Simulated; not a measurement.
# TiSeS (P3m1): convergence with n extra bands

Aim: find how far n extra bands must go before the results for TiSeS settle, at r2SCAN. This setting moves, with any that are tied to it; all else stays.

All numbers are computed with an electronic-structure code; they aren't measurements. Logs are shortened: lines on timing, memory, paths and dates and some standing lists are left out, and cuts for length are marked.

### 1 The crystal as given

Symmetry: P3m1, No. 156, trigonal system. Conventional cell: a = 3.488 Å, b = 3.488 Å, c = 6.182 Å, α = 90.00°, β = 90.00°, γ = 120.00°. Se (site symmetry 3m) has 3 Ti at 2.57 Å as nearest neighbours. Ti (site symmetry 3m) has 3 S at 2.41 Å and 3 Se at 2.57 Å as nearest neighbours. Around S (site symmetry 3m) lie 3 Ti at 2.41 Å.

The cell comes from a database or a generator and needn't be the stable form of this composition.

### 2 With n extra bands 1

Contents of input.yaml:

```yaml
crystal:
  lattice:
    - [3.4882679803, 0.0, 0.0]
    - [-1.7441339901, 3.0209286861, 0.0]
    - [0.0, 0.0, 6.18189375]
  atoms:
    - { symbol: Se, position: [0.6666666667, 0.3333333333, 0.24321068] }
    - { symbol: Ti, position: [0.3333333333, 0.6666666667, 0.9859768] }
    - { symbol: S, position: [0.0, 0.0, 0.77081351] }
hamiltonian:
  xc: r2scan
  pseudopotentials: { kind: paw }
kpoints:
  mp_grid: { grid: [7, 7, 4] }
scf:
  occupations: { method: methfessel_paxton, width: 0.05 }
  n_extra_bands: 1
output:
  forces: true
  stress: true
  eigenvalues: true
```

Potentials or basis: built-in PAW.

The run is started by

```
$ dft run input.yaml --threads 2 --pin off --max-ram 5632MiB --backend cpu --events-out ev --progress --plain --runs-dir out
```

It took 5.7 s on 2 threads of Arm Neoverse V2, shared host; peak memory 0.53 GiB.

What came out:

| Quantity | Value |
| --- | --- |
| Free energy | -8892.5198 eV |
| Pressure | 0.0 GPa |
| Largest force | 0.036 eV/Å |
| Band gap on the k mesh | none (metal or under the smearing width) |

### 3 With n extra bands 2

input.yaml: that of step 2 with these lines changed.

```diff
@@ -16,3 +16,3 @@
   occupations: { method: methfessel_paxton, width: 0.05 }
-  n_extra_bands: 1
+  n_extra_bands: 2
 output:
```

Potentials or basis: built-in PAW.

The run is started by

```
$ dft run input.yaml --threads 2 --pin off --max-ram 5632MiB --backend cpu --events-out ev --progress --plain --runs-dir out
```

Run time: 5 s. Hardware: 2 threads of Arm Neoverse V2, shared host; peak memory 0.52 GiB.

Results:

```
Free energy            : -8892.5198 eV
Pressure               : 0.0 GPa
Largest force          : 0.036 eV/Å
Band gap on the k mesh : none (metal or under the smearing width)
```

### 4 With n extra bands 4

input.yaml: that of step 3 with these lines changed.

```diff
@@ -16,3 +16,3 @@
   occupations: { method: methfessel_paxton, width: 0.05 }
-  n_extra_bands: 2
+  n_extra_bands: 4
 output:
```

The run is started by

```
$ dft run input.yaml --threads 2 --pin off --max-ram 5632MiB --backend cpu --events-out ev --progress --plain --runs-dir out
```

It took 4.7 s on 2 threads of Arm Neoverse V2, shared host; peak memory 0.53 GiB.

Results:

```yaml
Free_energy: -8892.5198 eV
Pressure: 0.0 GPa
Largest_force: 0.036 eV/Å
Band_gap_on_the_k_mesh: none (metal or under the smearing width)
```

### 5 With n extra bands 8

input.yaml: that of step 4 with these lines changed.

```diff
@@ -16,3 +16,3 @@
   occupations: { method: methfessel_paxton, width: 0.05 }
-  n_extra_bands: 4
+  n_extra_bands: 8
 output:
```

The run is started by

```
$ dft run input.yaml --threads 2 --pin off --max-ram 5632MiB --backend cpu --events-out ev --progress --plain --runs-dir out
```

Run time: 5.1 s. Hardware: 2 threads of Arm Neoverse V2, shared host; peak memory 0.53 GiB.

The run converged. Its results:

```yaml
Free_energy: -8892.5198 eV
Pressure: 0.0 GPa
Largest_force: 0.036 eV/Å
Band_gap_on_the_k_mesh: none (metal or under the smearing width)
```

### 6 With n extra bands 16

input.yaml: that of step 5 with these lines changed.

```diff
@@ -16,3 +16,3 @@
   occupations: { method: methfessel_paxton, width: 0.05 }
-  n_extra_bands: 8
+  n_extra_bands: 16
 output:
```

Potentials or basis: built-in PAW.

The run is started by

```
$ dft run input.yaml --threads 2 --pin off --max-ram 5632MiB --backend cpu --events-out ev --progress --plain --runs-dir out
```

Run time: 6.6 s. Hardware: 2 threads of Arm Neoverse V2, shared host; peak memory 0.53 GiB.

The run converged. Its results:

```
Free energy            : -8892.5198 eV
Pressure               : 0.0 GPa
Largest force          : 0.036 eV/Å
Band gap on the k mesh : none (metal or under the smearing width)
```

### 7 With n extra bands 32

input.yaml: that of step 6 with these lines changed.

```diff
@@ -16,3 +16,3 @@
   occupations: { method: methfessel_paxton, width: 0.05 }
-  n_extra_bands: 16
+  n_extra_bands: 32
 output:
```

Potentials or basis: built-in PAW.

The run is started by

```
$ dft run input.yaml --threads 2 --pin off --max-ram 5632MiB --backend cpu --events-out ev --progress --plain --runs-dir out
```

What it wrote:

```text
Warning: RAYON_NUM_THREADS=2 ignored (pool sized by the plan → 2); use --threads N
scf.n_extra_bands = 32 over 17 filled bands (N_el = 34.0): the run solves 49 bands
Engine: dft, aarch64-unknown-linux-gnu
Pseudopotentials: kind: paw
Pseudopotential: Se, paw, valence charge 16, recommended cutoff 500 eV (meta_gga), Se.paw
Pseudopotential: Ti, paw, valence charge 12, recommended cutoff 500 eV (meta_gga), Ti.paw
Pseudopotential: S, paw, valence charge 6, recommended cutoff 500 eV (meta_gga), S.paw
Functional definition: r2SCAN
  parameter k0 = 0.174
  parameter k1 = 0.065
  parameter a1 = 4.9479
  exchange = r2scan_x(k0 = k0, k1 = k1, a1 = a1)
  correlation = r2scan_c
Crystal: 3 atoms, lattice volume = 65.144 Å³
Basis set: ecut = 500 eV, 1643 PW (Γ), exchange–correlation on 108×108×192 points (64 copies of the dense FFT grid, shifted against one another)
Bands: 49, of which v1, the nominal top of the filled ones, is band 17 counted from 1 (16 counted from 0)
Symmetry: 6 space group operations
Space group: P3m1 (ITA 156), of the structure as read, at distance tolerance 4.0e-5 Å
k-points: 28 of 196 (time reversal used)
Non-local potential: Se, projectors of the file, l = 0: 2, l = 1: 2, l = 2: 3, l = 3: 1
Non-local potential: Ti, projectors of the file, l = 0: 3, l = 1: 2, l = 2: 3, l = 3: 1
Non-local potential: S, projectors of the file, l = 0: 2, l = 1: 2, l = 2: 2
PAW form: soft (Blöchl's): semilocal exchange-correlation on the pseudo side does not see the compensation charge
PAW frozen core: Se, regenerated for the run's functional (the file was generated under x = pbe(κ = 0.804, μ = 0.2195149727645171), c = pbe(β = 0.06672455060314922))
PAW frozen core: Ti, regenerated for the run's functional (the file was generated under x = pbe(κ = 0.804, μ = 0.2195149727645171), c = pbe(β = 0.06672455060314922))
PAW frozen core: S, regenerated for the run's functional (the file was generated under x = pbe(κ = 0.804, μ = 0.2195149727645171), c = pbe(β = 0.06672455060314922))
PAW one-centre angular grid: Se, 590 points (default); XC on 160 Gauss nodes
PAW one-centre angular grid: Ti, 590 points (default); XC on 160 Gauss nodes
PAW one-centre angular grid: S, 302 points (default); XC on 160 Gauss nodes
Initial density: superposition of atomic densities (neutral atoms: chi_scale 0, normalization atom), corrected by the library's trained network
Initial wavefunctions: pseudopotential atomic-orbital guess
Functional: x = r2scan, c = r2scan; τ floored in thin density (d = 2e-4 eV/Å³)
SCF iter   1: F=—  HF=-8892.564823 eV  |F-HF|=—  |Δ(HF+E_count)|=         —  Δρ=2.42e-2  dr2=7.65e-1  dr2_τ=4.08e-2  ethr=1.77e-3  ⟨swp⟩=5.6  Hψ=6161  notcnv=0  defer=505
preconditioner: auto → Resta (q_TF=auto, 2.448 Å⁻¹)  ε∞=1.7  [insulator: Δε(μ)=0.244 eV  Ē_g=21.830 eV  σ=0.050 eV  W_gap=1.00  n_scr=22 (ndim 8)  ℏωp=18.4 eV  f_vac=0.062  D(μ)=-0.01/eV (n_scr^D=0)  ε∞_Penn≈1.7]
SCF iter   2: F=—  HF=-8892.824452 eV  |F-HF|=—  |Δ(HF+E_count)|=   2.60e-1  S|Δr|=    0.00e0  Δρ=4.61e-2  dr2=2.80e0  dr2_τ=1.11e-1  ethr=1.77e-3  ⟨swp⟩=2.0  Hψ=1757  notcnv=0  defer=756  recentre
preconditioner: auto → LDOS  [insulator: Δε(μ)=0.046 eV  Ē_g=21.703 eV  σ=0.050 eV  W_gap=0.62  n_scr=22 (ndim 8)  ℏωp=18.4 eV  f_vac=0.064  D(μ)=1.25/eV (n_scr^D=2)  ε∞_Penn≈1.7  β→1.0]
SCF iter   3: F=—  HF=-8892.522808 eV  |F-HF|=—  |Δ(HF+E_count)|=   3.02e-1  S|Δr|=    0.00e0  Δρ=6.26e-3  dr2=4.77e-2  dr2_τ=3.84e-4  ethr=1.77e-3  ⟨swp⟩=2.1  Hψ=942  notcnv=0  defer=756
SCF iter   4: F=—  HF=-8892.520420 eV  |F-HF|=—  |Δ(HF+E_count)|=   2.39e-3  S|Δr|=    0.00e0  Δρ=2.16e-3  dr2=5.95e-3  dr2_τ=1.51e-4  ethr=1.40e-4  ⟨swp⟩=2.0  Hψ=1525  notcnv=0  defer=754
SCF iter   5: F=—  HF=-8892.519798 eV  |F-HF|=—  |Δ(HF+E_count)|=   6.21e-4  S|Δr|=    0.00e0  Δρ=3.94e-4  dr2=3.28e-4  dr2_τ=2.52e-6  ethr=1.75e-5  ⟨swp⟩=1.0  Hψ=618  notcnv=0  defer=754
SCF iter   6: F=—  HF=-8892.519778 eV  |F-HF|=—  |Δ(HF+E_count)|=   2.03e-5  S|Δr|=    0.00e0  Δρ=4.85e-4  dr2=3.37e-4  dr2_τ=6.74e-6  ethr=9.64e-7  ⟨swp⟩=2.0  Hψ=783  notcnv=0  defer=754
SCF iter   7: F=—  HF=-8892.519762 eV  |F-HF|=—  |Δ(HF+E_count)|=   1.60e-5  S|Δr|=    0.00e0  Δρ=3.33e-4  dr2=1.48e-4  dr2_τ=6.12e-7  ethr=9.64e-7  ⟨swp⟩=1.0  Hψ=618  notcnv=0  defer=754
SCF iter   8: F=—  HF=-8892.519752 eV  |F-HF|=—  |Δ(HF+E_count)|=   1.01e-5  S|Δr|=    0.00e0  Δρ=9.57e-5  dr2=1.28e-5  dr2_τ=3.27e-8  ethr=4.37e-7  ⟨swp⟩=1.0  Hψ=618  notcnv=0  defer=754
SCF iter   9: F=—  HF=-8892.519753 eV  |F-HF|=—  |Δ(HF+E_count)|=   1.25e-6  S|Δr|=    0.00e0  Δρ=2.15e-5  dr2=6.09e-7  dr2_τ=3.29e-9  ethr=3.77e-8  ⟨swp⟩=1.0  Hψ=781  notcnv=0  defer=754
SCF iter  10: F=-8892.519753 eV  HF=-8892.519753 eV  |F-HF|=3.12e-9  |Δ(HF+E_count)|=   3.06e-8  S|Δr|=    0.00e0  Δρ=2.01e-6  dr2=4.49e-9  dr2_τ=8.43e-11  ethr=2.94e-10  ⟨swp⟩=11.9  Hψ=8770  notcnv=0
SCF 1 converged in 10 iterations: F = -8892.519753 eV  dr2 = 4.49e-9
SCF converged after 10 iterations
Stability not checked: this state was not tested for a lower state beside it, because cold or Methfessel-Paxton smearing, or corrected tetrahedra, fill the levels in a way that the test cannot read (fill_not_monotonic; see scf.lower_state_search)
Free energy (F): -8892.519753 eV
Harris-Foulkes:  -8892.519753 eV  (|F-HF|=3.12e-9)
Internal energy: -8892.519181 eV  (E = F + TS)
E sigma→0 (E₀):  -8892.519610 eV
Entropy (-TS):   -0.000572 eV (-0.191 meV/atom)
Fermi energy:    7.993867 eV
Step filling:    the computed levels leave a gap of 0.0274 eV = 0.5 smearing widths at the electron count; against every level under it full and every level over it empty, smearing changes F+E_penalty+E_count by -0.064 meV and its σ→0 estimate by +0.079 meV
--- Per-component energies (eV) ---
  E_band       = -634.336763
  E_kinetic    = 497.340254
  E_local      = -4276.243584  (includes V_loc(G=0)·N_el)
  E_nonlocal   = -561.888929
  E_hartree    = 1998.932601
  E_xc         = -284.035635
  E_vxc        = -334.324984  (∫ρ·V_xc dr)
  E_paw        = -3589.759728  (= ΣΔE_a)
  E_vpaw       = 24.189070  (= ΣTr[D̂ρ^β])
  E_aug_tail   = -0.000119  (compensation charges beyond the density's cutoff)
  E_vtau       = 18.724600  (kinetic-family band-sum trace: ∫τ·v_τ [+ j·A + Jᵃ·Aᵃ] dr)
  E_ewald      = -2674.736048
  E_core_change = -2.127994  (= ΣΔE_core)
  E_smearing   = -0.000572  (= −TS)
  E_closure    = 0.000000  (closes the sum)
  Σ components = -8892.519753   (vs F -8892.519753, Δ=0.00e0)
--- Forces (eV/Å), atoms counted from 1 ---
  atom   1  Se     0.00000000     0.00000000     0.03576085
  atom   2  Ti    -0.00000000    -0.00000000    -0.02291049
  atom   3  S     -0.00000000    -0.00000000    -0.01284255
  max |Σ_I F_I| component: 7.81e-6 eV/Å
--- Stress (GPa, compression-positive) ---
       -0.063056       0.000000       0.000000
        0.000000      -0.063056      -0.000000
        0.000000      -0.000000       0.111824
  P = ⅓ Tr σ = -0.0048 GPa (-0.048 kbar)
--- Band table (eV; the first three rows and the last of 28) ---
  k-point 0: bands = ["-52.3646", "-40.1461", "-40.1461", "-40.1213", "-40.1213", "-40.1089", "-27.5199", "-27.4987", "-27.4987", "-6.6028", "-5.1911", "2.5177", "4.8148", "4.8148", "7.2579", "8.0520", "8.0520", "8.3401", "8.3401", "8.9026", "11.4147", "11.4147", "14.1670", "14.6586", "17.7509", "17.7509", "18.7006", "20.5281", "20.5281", "21.6653", "21.9324", "21.9524", "21.9524", "23.2828", "23.2828", "23.9787", "24.9626", "29.1156", "29.1156", "29.3510", "30.9361", "31.9099", "31.9099", "33.7278", "33.7278", "34.4313", "34.4313", "35.8576", "36.7362"]
  k-point 1: bands = ["-52.3646", "-40.1461", "-40.1461", "-40.1213", "-40.1213", "-40.1089", "-27.5200", "-27.4987", "-27.4987", "-6.5182", "-5.3319", "2.9395", "4.8240", "4.8240", "6.3851", "8.0058", "8.0058", "8.3373", "8.3373", "9.1733", "11.4937", "11.4937", "14.3372", "15.3633", "17.7423", "17.7423", "18.1088", "20.1086", "20.1086", "20.6123", "22.2189", "22.2189", "22.5375", "23.9128", "23.9128", "24.3288", "25.3852", "28.0498", "28.0498", "29.1853", "30.8575", "30.8576", "31.5615", "33.6792", "34.2632", "34.2632", "36.0632", "37.2969", "37.2969"]
  k-point 2: bands = ["-52.3646", "-40.1461", "-40.1461", "-40.1213", "-40.1213", "-40.1089", "-27.5200", "-27.4987", "-27.4987", "-6.4112", "-5.4930", "3.5709", "4.8334", "4.8334", "5.4500", "7.9614", "7.9614", "8.3339", "8.3339", "9.3147", "11.5728", "11.5728", "14.5073", "16.3450", "17.4941", "17.7271", "17.7271", "19.7867", "19.7989", "19.7989", "22.3227", "22.5802", "22.5802", "24.2527", "24.2527", "24.6448", "27.1474", "28.1850", "28.1850", "28.5523", "28.8554", "28.8554", "30.0639", "34.4611", "36.0433", "37.0498", "37.0498", "38.4179", "38.4179"]
  k-point 27: bands = ["-52.3549", "-40.1451", "-40.1443", "-40.1220", "-40.1216", "-40.1076", "-27.5833", "-27.5553", "-27.4950", "-4.9940", "-4.7377", "3.0935", "3.3640", "4.0951", "4.8001", "5.4026", "5.5627", "8.9387", "9.2272", "9.4735", "10.8389", "11.5478", "15.3086", "15.6373", "16.8949", "17.2196", "18.5576", "19.3532", "19.6845", "20.6870", "22.9781", "23.7386", "26.0023", "26.2829", "27.3157", "28.2933", "28.3425", "28.6833", "30.4919", "31.3974", "31.4653", "32.0904", "32.5349", "33.5829", "34.6281", "35.3283", "36.0283", "36.6412", "37.4985"]
```

It took 8.6 s on 2 threads of Arm Neoverse V2, shared host; peak memory 0.55 GiB.

What came out:

```yaml
Free_energy: -8892.5198 eV
Pressure: 0.0 GPa
Largest_force: 0.036 eV/Å
Band_gap_on_the_k_mesh: none (metal or under the smearing width)
```

### 8 Summary

| n extra bands | energy less the tightest run, at zero smearing (meV/atom) | SCF cycles | CPU time (s) | peak memory (GiB) |
| --- | --- | --- | --- | --- |
| 1 | 0.00 | 9 | 11 | 0.53 |
| 2 | 0.00 | 9 | 9.7 | 0.52 |
| 4 | 0.00 | 8 | 9.1 | 0.53 |
| 8 | 0.00 | 8 | 10 | 0.53 |
| 16 | 0.00 | 9 | 13 | 0.53 |
| 32 | 0.00 | 10 | 17 | 0.55 |

Against the tightest run, the energy stays within 1 meV/atom from 1 on. The tightest run that finished is the yardstick and may itself not be fully converged.

Caveats: the PAW data sets come from PBE, with cores solved anew for the run's functional, which leaves a small shift of forces and pressure.
